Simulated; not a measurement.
## Ge2Pt under pressure

The calculation used DFT PBE, scalar-relativistic, plane waves, PAW. Run with 420 eV cutoff, 6×6×12 k-mesh, Gaussian smearing of 0.10 eV, no spin polarisation.

The relaxed crystal:

```xyz
6
Lattice="5.8248 0.0000 0.0000 0.0000 6.2730 0.0000 0.0000 0.0000 2.9981" Properties=species:S:1:pos:R:3 pbc="T T T"
Ge    0.9861    3.9373    0.0000
Ge    4.8388    2.3357    0.0000
Ge    1.9264    0.8008    1.4990
Ge    3.8985    5.4722    1.4990
Pt    0.0000    0.0000    0.0000
Pt    2.9124    3.1365    1.4990
```

Cell and atoms are relaxed at each pressure within the symmetry of the start, at zero temperature, so transitions that lower the symmetry aren't seen. The k-mesh given is that at zero pressure and may differ at others. a, b and c are the lengths of the cell vectors above.

Spin–orbit coupling is left out, which can shift energies with elements as heavy as these.

Pressures computed: -1, 1, 4, 12, 25, 50, 90 GPa.

Task: At which pressure does the cell have a = 5.825, b = 6.282 and c = 3.026 Å?

Result: About -1 GPa, where V/V0 = 1.011.

Cost: 8 of the runs behind this (inputs of 6 atoms) needed 78 s to 1.8 min of wall time each (median 91 s), on one thread of AMD EPYC 9R45 (Zen 5) or Intel Xeon 6975P-C (Granite Rapids). Among them: PBE cell relaxation, 78 s. The hosts were shared with other jobs. The program was a development build.
